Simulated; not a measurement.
# GaAsO4, one structure, two calculations

Cell: a measured structure from the Crystallography Open Database (COD), ions relaxed with PBE at fixed cell.

Space group P3_121 (No. 152); a = 5.0510, c = 11.4210 Å, γ = 120.00°.

```
site  Wyckoff  site symmetry       x       y       z
  Ga       3a            .2.  0.4496  0.0000  0.3333
  As       3b            .2.  0.4489  0.0000  0.8333
  O7       6c              1  0.3945  0.3184  0.3814
 O13       6c              1  0.3948  0.2961  0.8705
```

One atom of each set is listed.

First run. Method: Kohn–Sham DFT, PBE, plane waves and PAW, scalar-relativistic, 420 eV cutoff, Γ-centred 5×5×2 k-points, Fermi–Dirac smearing 0.02 eV.

```tsv
site	V_zz (10²¹ V/m²)	η
Ga	-1.62	0.95
As	-0.62	0.90
O7	13.99	0.55
O13	14.12	0.48
```

Second run. The same atoms and settings, except that the functional is r2SCAN and the cutoff is 500 eV.

(1) Given the first result, estimate the second.

Answers

(1) 

```json
{"site": "Ga", "V_zz": "-1.65", "η": "0.90", "change of V_zz": "-0.03"}
{"site": "As", "V_zz": "-0.76", "η": "0.71", "change of V_zz": "-0.14"}
{"site": "O7", "V_zz": "14.16", "η": "0.54", "change of V_zz": "+0.17"}
{"site": "O13", "V_zz": "14.26", "η": "0.46", "change of V_zz": "+0.14"}
```

The largest change of V_zz is on O7, from 13.99 to 14.16. In per cent, |V_zz| changes by +2 on Ga, +22 on As, +1 on O (all sites that start above 0.5). Where |V_zz| stays above 0.1, η moves most on As, from 0.90 to 0.71.

For the second run: At this cell the principal stresses reach 5 GPa in size with r2SCAN, which can matter for small gradients. The largest force is 0.6 eV/Å, so the atoms aren't at the calculated equilibrium and relaxing them would move these values.

Of two timed runs behind this (inputs of 18 atoms), the shorter took 2.1 min of wall time and the longer 3.5 min, on one thread of Arm Neoverse N1. Launch command: `dft run input.yaml --threads 1 --pin off --max-ram 2560MiB --backend cpu --events-out ev --progress --plain --runs-dir out`. The hosts were shared with other jobs. The program was a development build.
